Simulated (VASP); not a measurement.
Runs of VASP 6.6.1 on Ba2LuNbO6. The structure is cubic, space group Fm-3m (No. 225). The conventional cell has a = 8.402 Å, b = 8.402 Å, c = 8.402 Å, α = 90.00°, β = 90.00°, γ = 90.00°. Lu (site symmetry m-3m) is surrounded by 6 O at 2.18 Å. Ba (site symmetry -43m) has 12 O at 2.97 Å as nearest neighbours. Nb (site symmetry m-3m) has 6 O at 2.02 Å as nearest neighbours. O (site symmetry 4mm) has 1 Nb at 2.02 Å and 1 Lu at 2.18 Å as nearest neighbours. The cell comes from a database or a generator and needn't be the stable form of this composition.

```csv
task,level,potentials or basis,smearing,other keys,gap on the mesh (eV),pressure (GPa),largest force (eV/Å)
single point,PBE,"VASP PAW PBE potentials, release 64 (Lu, Ba_sv, Nb_sv, O)",gaussian 0.05 eV,-,(a),2.5,0.68
electron localisation function,RPBE,"VASP PAW PBE potentials, release 64 (Lu, Ba_sv, Nb_sv, O)",gaussian 0.1 eV,-,2.92,6.3,0.69
density of states,rSCAN+D3(BJ),"VASP PAW PBE potentials, release 64 (Lu_3, Ba_sv, Nb_sv, O), 4f in core",tetrahedron,MAXMIX = 40; ALGO = Normal,3.34,-4.1,0.49
atomic charges,r2SCAN,"VASP PAW PBE potentials, release 64 (Lu_3, Ba_sv, Nb_sv, O), 4f in core",gaussian 0.01 eV,-,3.36,(b),(c)
```

Alike in all rows: no spin polarisation; cell as given; k mesh 6 × 6 × 6; cutoff (eV) 520.

Q: Fill in the values left out.

A: (a) 2.88; (b) -2.0; (c) 0.47.

Caveats: spin-orbit coupling is left out, which moves the levels of the heavy elements; the PAW data sets were made with another functional, which shifts forces and pressure a little (some runs).

A k mesh can miss the band edges, and the runs leave out spin-orbit coupling on Ba, Lu, Nb.

The runs don't all hold the same shells in valence.

Timing: 4 timed runs behind this (inputs of 10 atoms) took 3 to 7.8 min of wall time each, on one MPI rank of Intel Xeon 6975P-C (Granite Rapids). For example: PBE single point, 3 min. Launch command: `mpirun -np 1 vasp_std > vasp.out`. The hosts were shared with other jobs.
